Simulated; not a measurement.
# Structures of AlAs: which is lowest?

Plane-wave DFT with scalar-relativistic PAW potentials, cutoff 420 eV, Γ-centred meshes chosen by cell and gap, Gaussian smearing with energies taken to zero width. Every cell was relaxed (cell and atoms) in a run of its own, within the symmetry of its start. Functional: LDA.

Relaxed structures (starts from databases or built by putting these elements on another compound's sites):
A. Fm-3m, 2 atoms in the computed cell, a = 5.210 Å; sites (symmetry × multiplicity) Al m-3m × 4, As m-3m × 4; start: database
B. P6_3mc, 4 atoms in the computed cell, a = 3.971 Å, c = 6.529 Å; sites (symmetry × multiplicity) Al 3m. × 2, As 3m. × 2; start: database
C. F-43m, 2 atoms in the computed cell, a = 5.629 Å; sites (symmetry × multiplicity) Al -43m × 4, As -43m × 4; start: database

Question: Rank them by energy. Could pressure change the order?

Answer:
```tsv
structure	group	E − E(lowest) (meV/atom)	V (Å³/atom)	gap on mesh (eV)
C	F-43m	0.0	22.30	1.32
B	P6_3mc	3.9	22.29	1.65
A	Fm-3m	214	17.68	0.00
```

C is lowest, 4 meV/atom under B. A is denser by 4.61 Å³/atom, so pressure favours it: ΔE/ΔV, with ΔE in eV and 1 eV/Å³ = 160.2 GPa, gives about 7 GPa for equal enthalpy if both cells were rigid, a rough figure since the two compress differently. Other structures may lie lower than all of these, and vibrations aren't counted.

Timing: 3 timed runs behind this (LDA cell relaxation; inputs of 2 to 4 atoms) took 2.4 to 47 s of wall time each, on 1 to 4 threads of Arm Neoverse V1 (where recorded). Launch command of the longest: `dft run input.yaml --threads 1 --pin off --max-ram 3072MiB --backend cpu --events-out ev --progress --plain --runs-dir out`. Some hosts were shared with other jobs. The program was a development build.
